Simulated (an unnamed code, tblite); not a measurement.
# Si3P3Rh with GFN2-xTB from a Python script

These are simulated results from tblite 0.8.0, not measurements. The cell began as a database structure and was relaxed with r2SCAN in plane waves (unnamed code). It may be hypothetical. All runs are without spin polarisation.

The symmetry is P1 (No. 1, triclinic); a = 4.895 Å, b = 4.915 Å, c = 5.513 Å, α = 108.9°, β = 108.3°, γ = 95.0° in the conventional setting, 16.65 Å³ an atom. Around Si lie 1 P at 2.29 Å and 2 Si at 2.34 Å and 1 Rh at 2.45 Å; around Si lie 2 P at 2.27–2.31 Å and 1 Si at 2.34 Å and 1 Rh at 2.43 Å; around Si lie 2 P at 2.26–2.27 Å and 1 Si at 2.34 Å and 1 Rh at 2.36 Å; around P lie 1 P at 2.23 Å and 2 Si at 2.27–2.31 Å and 1 Rh at 2.38 Å; around P lie 2 P at 2.21–2.23 Å and 1 Si at 2.29 Å and 1 Rh at 2.37 Å; around P lie 1 P at 2.21 Å and 2 Si at 2.26–2.27 Å and 1 Rh at 2.43 Å; around Rh lie 3 Si at 2.36–2.45 Å and 3 P at 2.37–2.43 Å.

tblite solves periodic systems at the zone centre alone, so the script builds a cluster of 2×2×2 conventional cells (56 atoms), which folds in a coarse mesh of k points.

Input script:

```python
import json
from ase import Atoms
from ase.build import make_supercell
from ase.units import Bohr, GPa, Hartree
from tblite.interface import Calculator

atoms = Atoms(['Si', 'Si', 'Si', 'P', 'P', 'P', 'Rh'],
              cell=[[4.89510745, 0.00057118, -0.000121], [-0.42518128, 4.89640737, 0.00075861], [-1.72694845, -1.9412949, 4.86267879]],
              scaled_positions=[[0.585258925, 0.60141438, 0.363778937], [0.404124923, 0.410088904, 0.633452121], [0.712171454, 0.159184897, 0.158798514], [0.839684856, 0.292412447, 0.844670431], [0.150676625, 0.708919741, 0.147889445], [0.292681714, 0.839662609, 0.851944126], [0.000999493, 0.002718023, 0.499467425]],
              pbc=True)
cluster = make_supercell(atoms, [[2, 0, 0], [0, 2, 0], [0, 0, 2]])
calc = Calculator('GFN2-xTB', cluster.numbers, cluster.positions / Bohr, lattice=cluster.cell[:] / Bohr, periodic=cluster.pbc)
calc.set('temperature', 0.02 / Hartree)
calc.set('max-iter', 150)
res = calc.singlepoint()
levels = res.get('orbital-energies') * Hartree
nv = round(res.get('orbital-occupations').sum() / 2)
cells = len(cluster) // len(atoms)
out = {'energy_per_cell': res.get('energy') * Hartree / cells, 'homo': levels[nv - 1], 'lumo': levels[nv],
       'stress': (-res.get('virial') * Hartree / cluster.get_volume() / GPa).tolist(), 'charges': res.get('charges')[:len(atoms)].tolist(), 'electrons': 2 * nv / cells}
json.dump(out, open('results.json', 'w'))
for key, value in out.items():
    print(key, value)
```

Command: `python run.py`.

Output:

```
------------------------------------------------------------
  cycle        total energy    energy error   density error
------------------------------------------------------------
      1     -125.2439658420  -1.2606660E+02   4.5286474E-01
      2     -102.5171615882   2.2726804E+01   6.1888324E-01
      3     -134.9384609709  -3.2421299E+01   2.3516880E-01
      4     -136.0946399512  -1.1561790E+00   1.9402858E-01
      5     -136.2288918223  -1.3425187E-01   1.5678792E-01
      6     -136.1295735622   9.9318260E-02   1.1857373E-01
      7     -136.4100281469  -2.8045458E-01   6.0985646E-02
      8     -136.3842596316   2.5768515E-02   3.1965829E-02
      9     -136.4253609320  -4.1101300E-02   1.9574398E-02
     10     -136.4350181701  -9.6572381E-03   1.3875026E-02
     11     -136.4362193312  -1.2011611E-03   1.4001081E-02
     12     -136.4362226510  -3.3198086E-06   1.4001086E-02
     13     -136.4338618011   2.3608499E-03   1.2145291E-02
     14     -136.4318863571   1.9754441E-03   1.1563518E-02
     15     -136.4299437202   1.9426369E-03   1.1401575E-02
     16     -136.4317742394  -1.8305193E-03   8.6602005E-03
     17     -136.4321921463  -4.1790685E-04   6.8796579E-03
     18     -136.4332667052  -1.0745590E-03   4.9772568E-03
     19     -136.4336407028  -3.7399757E-04   4.0231219E-03
     20     -136.4336645145  -2.3811680E-05   3.9870492E-03
     21     -136.4335445514   1.1996304E-04   3.9429984E-03
     22     -136.4333255587   2.1899278E-04   3.4791341E-03
     23     -136.4335547154  -2.2915676E-04   2.2149053E-03
     24     -136.4334563135   9.8401977E-05   1.9716714E-03
     25     -136.4335518572  -9.5543755E-05   1.4182123E-03
     26     -136.4335607014  -8.8441849E-06   1.1954543E-03
     27     -136.4336055695  -4.4868155E-05   7.4389273E-04
     28     -136.4336158772  -1.0307622E-05   6.3030518E-04
     29     -136.4336167757  -8.9850289E-07   6.3293516E-04
     30     -136.4336133441   3.4315215E-06   6.1916287E-04
     31     -136.4336077828   5.5613097E-06   5.1391845E-04
     32     -136.4336072161   5.6669896E-07   3.7609193E-04
     33     -136.4336069592   2.5699089E-07   2.9464281E-04
     34     -136.4336077617  -8.0254540E-07   2.2362980E-04
     35     -136.4336077065   5.5236114E-08   1.5279462E-04
     36     -136.4336079635  -2.5705691E-07   1.0858917E-04
     37     -136.4336082768  -3.1328699E-07   5.1089541E-05
     38     -136.4336083171  -4.0283851E-08   3.7198332E-05
     39     -136.4336083448  -2.7712389E-08   1.9515261E-05
------------------------------------------------------------

energy_per_cell -464.0684479209586
homo -7.674815054812485
lumo -7.310479918448005
stress [[4.550772828474438, -1.9834538157753219, -0.3936454929063566], [-1.9834538157753239, 4.479927781893052, -0.1717978400829179], [-0.39364549290635686, -0.1717978400829184, 2.4517266552128945]]
charges [0.3387970039605682, 0.39647441376028186, 0.4236686416554277, -0.20168117774885913, -0.1046922071027343, -0.21803293493258802, -0.6344736275130737]
electrons 36.0
```

The cycle table is in hartree for the whole cluster, and the lines after it are in eV (the energy for one cell). The printed stress is in GPa and positive in compression, and the pressure is its mean diagonal.

GFN2-xTB gives a gap of 0.36 eV. On the same cell, plane-wave PBE (unnamed code, 6×6×6 k points and the special points) gives a gap of 0.71 eV and r2SCAN a gap of 0.91 eV; on shared hosts these took about 53 and 120 core-seconds on the 7-atom cell. Semilocal gaps usually lie below measured ones. xTB was fitted to molecules, so gaps, charges and pressures of solids can be far off, and the gap also depends on the size of the cluster.

The same script was run on cells scaled at fixed shape and fractional coordinates:

| volume (Å³/atom) | energy (meV/atom) | pressure (GPa, positive in compression) | gap (eV) |
| --- | --- | --- | --- |
| 14.65 | 165.5 | 25.24 | 0.72 |
| 15.65 | 49.9 | 12.68 | 0.53 |
| 16.65 | 0.0 | 3.83 | 0.36 |
| 17.65 | -3.4 | -2.39 | 0.23 |
| 18.65 | 25.7 | -6.80 | 0.11 |

A Birch-Murnaghan fit puts the minimum at 17.23 Å³/atom, 3.5 % above the given cell, with a bulk modulus of 104 GPa at fixed shape.

xTB was fitted mostly to molecules, and a small cluster samples few k points, so gaps, pressures and kinks along a curve can be far from a solid's.

Spin-orbit coupling is left out.
